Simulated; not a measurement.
Crystal: VRu.

```
Ru V
1.0
     2.99000    0.00000    0.00000
     0.00000    2.99000    0.00000
     0.00000    0.00000    2.99000
Ru V
1 1
Cartesian
  0.0000 0.0000 0.0000
  1.4950 1.4950 1.4950
```

Base run:

| Item | Value |
| --- | --- |
| Program | unnamed code |
| Functional | PBE |
| Potentials or basis | built-in PAW |
| Cutoff | 420 eV (not typed: the program's choice for these potentials) |
| k mesh | 9 × 9 × 9 |
| Occupations | fermi-dirac, width 0.05 eV |
| Spin | collinear spin, random start |
| Starting moments | [-0.7, -0.61] μB |

Its results: band gap on the k mesh none (metal or under the smearing width); pressure 4.5 GPa.

Question: The run is repeated on the same cell with these changes: spin from collinear spin, random start to no spin polarisation. What comes out?

Answer: Band gap on the k mesh none (metal or under the smearing width); pressure 4.0 GPa.

Of two timed runs behind this (PBE single point; inputs of 2 atoms), the shorter needed 0.68 s of wall time and the longer 4.2 s, on 2 threads of Arm Neoverse V1. The hosts were shared with other jobs. The program was a development build.
